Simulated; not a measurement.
Input file:

```yaml
crystal:
  lattice:
    - [5.7289647209, 0.0, 0.0]
    - [-2.8644823604, 4.8850250466, -0.0187231095]
    - [0.0, -0.020080896, 5.246343256]
  atoms:
    - { symbol: Cs, position: [0.3629137242, 0.7049462863, 0.2835174077] }
    - { symbol: Cs, position: [0.6579674379, 0.2950537137, 0.7164825923] }
    - { symbol: Pt, position: [-0.0055919587, 0.0, 0.0] }
    - { symbol: C, position: [-0.0083876965, -0.0014861896, 0.3611327805] }
    - { symbol: C, position: [-0.0069015069, 0.0014861896, 0.6388672195] }
basis:
  ecutwfc: 420
kpoints:
  mp_grid: { grid: [6, 6, 6] }
hamiltonian:
  xc: pbe
scf:
  occupations: { method: gaussian, width: 0.02 }
output:
  forces: true
  stress: true
  eigenvalues: true
  populations: true
```

Command:
```bash
dft run input.yaml --threads 1 --pin off --max-ram 1331MiB --backend cpu --events-out ev --progress --plain --runs-dir out
```

Computed with DFT PBE, scalar-relativistic, plane waves, PAW.

Part of what the program printed, abridged:

```
Pseudopotentials: kind: paw
Pseudopotential: Cs, paw, valence charge 9, recommended cutoff 420 eV (normal)
Pseudopotential: Pt, paw, valence charge 18, recommended cutoff 420 eV (normal)
Pseudopotential: C, paw, valence charge 4, recommended cutoff 420 eV (normal)
Functional definition: PBE
Crystal: 5 atoms, lattice volume = 146.823 Å³
Basis set: ecut = 420 eV, 2853 PW (Γ), exchange–correlation on 80×80×72 points (8 copies of the dense FFT grid, shifted against one another)
Bands: 27, of which v1, the nominal top of the filled ones, is band 22 counted from 1 (21 counted from 0)
Symmetry: 2 space group operations
Space group: C2 (ITA 5), of the structure as read, at distance tolerance 5.3e-5 Å
k-points: 68 of 216 (time reversal used)
Initial density: superposition of atomic densities (neutral atoms: chi_scale 0, normalization atom), corrected by the library's trained network
Initial wavefunctions: pseudopotential atomic-orbital guess
Functional: x = pbe(κ = 0.804, μ = 0.21951497), c = pbe(β = 0.06672455)
SCF iter   1: F=—  HF=-24365.844616 eV  |F-HF|=—  |Δ(HF+E_count)|=         —  Δρ=2.51e-3  dr2=1.06e-2  ethr=1.77e-3  ⟨swp⟩=7.4  Hψ=8969  notcnv=0
SCF iter   2: F=—  HF=-24365.843653 eV  |F-HF|=—  |Δ(HF+E_count)|=   9.63e-4  Δρ=1.10e-3  dr2=1.77e-3  ethr=2.41e-5  ⟨swp⟩=2.2  Hψ=3766  notcnv=0  defer=67
SCF iter   3: F=—  HF=-24365.843759 eV  |F-HF|=—  |Δ(HF+E_count)|=   1.06e-4  Δρ=4.02e-4  dr2=2.23e-4  ethr=4.02e-6  ⟨swp⟩=2.0  Hψ=3210  notcnv=0  defer=67
SCF iter   4: F=—  HF=-24365.843788 eV  |F-HF|=—  |Δ(HF+E_count)|=   2.89e-5  Δρ=1.91e-4  dr2=9.37e-5  ethr=5.08e-7  ⟨swp⟩=2.0  Hψ=3196  notcnv=0  defer=67
SCF iter   5: F=—  HF=-24365.843786 eV  |F-HF|=—  |Δ(HF+E_count)|=   1.53e-6  Δρ=7.56e-5  dr2=1.79e-5  ethr=2.13e-7  ⟨swp⟩=2.1  Hψ=2156  notcnv=0  defer=67
SCF iter   6: F=—  HF=-24365.843789 eV  |F-HF|=—  |Δ(HF+E_count)|=   3.01e-6  Δρ=1.98e-5  dr2=1.19e-6  ethr=4.07e-8  ⟨swp⟩=2.0  Hψ=2214  notcnv=0  defer=67
SCF iter   7: F=-24365.843790 eV  HF=-24365.843790 eV  |F-HF|=4.97e-8  |Δ(HF+E_count)|=   5.83e-7  Δρ=3.40e-6  dr2=3.77e-8  ethr=2.27e-10  ⟨swp⟩=8.8  Hψ=9302  notcnv=0
SCF 1 converged in 7 iterations: F = -24365.843790 eV  dr2 = 3.77e-8
SCF converged after 7 iterations
Free energy (F): -24365.843790 eV
Harris-Foulkes:  -24365.843790 eV  (|F-HF|=4.97e-8)
Internal energy: -24365.843790 eV  (E = F + TS)
E sigma→0 (E₀):  -24365.843790 eV
Fermi energy:    7.359393 eV
--- Per-component energies (eV) ---
  E_band       = -482.692551
  E_kinetic    = 1094.820474
  E_local      = -4189.704660  (includes V_loc(G=0)·N_el)
  E_nonlocal   = 313.084784
  E_hartree    = 1657.895595
  E_xc         = -705.783418
  E_vxc        = -673.610234  (∫ρ·V_xc dr)
  E_paw        = -19784.947688  (= ΣΔE_a)
  E_vpaw       = -343.082502  (= ΣTr[D̂ρ^β])
  E_aug_tail   = 0.000204  (compensation charges beyond the density's cutoff)
  E_ewald      = -2751.209081
  E_smearing   =  0.000000  (= −TS)
--- Forces (eV/Å), atoms counted from 1 ---
  atom   1  Cs    -0.21440726    -0.51871568    -0.06852362
  atom   2  Cs    -0.21440726     0.51871568     0.06852362
  atom   3  Pt     0.03541095     0.00000000     0.00000000
  atom   4  C      0.19674451     0.18300563     8.07610686
  atom   5  C      0.19674451    -0.18300563    -8.07610686
--- Stress (GPa, compression-positive) ---
        1.836184       0.000000       0.000000
        0.000000       1.323388       0.083696
        0.000000       0.083697      -4.593949
  P = ⅓ Tr σ = -0.4781 GPa (-4.781 kbar)
--- Band table (eV; the first three rows and the last of 68) ---
  k-point 0: bands = ["-90.8101", "-45.5766", "-44.8194", "-44.7902", "-15.3722", "-15.1342", "-6.0000", "-2.6477", "-2.4735", "-2.2144", "-2.0324", "-1.8915", "-1.6812", "0.0862", "0.8638", "3.5925", "3.6168", "4.3307", "4.4945", "4.6375", "5.0829", "5.1010", "9.1442", "9.7889", "10.6777", "10.8079", "10.9245"]
  k-point 1: bands = ["-90.8101", "-45.5767", "-44.8195", "-44.7902", "-15.3603", "-15.1447", "-5.9042", "-2.6329", "-2.4646", "-2.2020", "-2.0424", "-1.9466", "-1.7260", "-0.9951", "2.1259", "3.1879", "3.2406", "4.7054", "4.9737", "5.0084", "5.1091", "5.1601", "9.3726", "9.5663", "9.9402", "10.0613", "11.0923"]
  k-point 2: bands = ["-90.8101", "-45.5767", "-44.8195", "-44.7902", "-15.3321", "-15.1703", "-5.6774", "-2.6123", "-2.4694", "-2.1844", "-2.0768", "-2.0725", "-1.9428", "-1.8174", "2.7796", "2.8648", "3.5961", "4.8082", "5.0707", "5.0878", "6.0970", "6.1001", "8.4454", "8.7103", "9.9591", "10.7591", "11.0954"]
  k-point 67: bands = ["-90.8101", "-45.5766", "-44.8195", "-44.7902", "-15.3179", "-15.1791", "-6.0212", "-2.6879", "-2.4195", "-2.3052", "-1.9990", "-1.9636", "-1.7332", "-0.8046", "2.2321", "3.1735", "3.3270", "4.9282", "4.9918", "5.0199", "5.1538", "5.2311", "8.9376", "9.1887", "9.8767", "10.6994", "11.0630"]
--- Löwdin populations: 5 sites ---
  site symbol q [e]
     0     Cs      8.2182
     1     Cs      8.2182
     2     Pt     18.0176
     3      C      4.6387
     4      C      4.6387
  spilling = 0.006108 (of n_electrons = 44.000000)
```

Self-consistency was reached.

Spin–orbit coupling is left out, which can shift energies with elements as heavy as these.

Time and hardware: the PBE single point behind this (5 atoms in its input) needed 40 s on one thread (processor not recorded). The program was a development build.
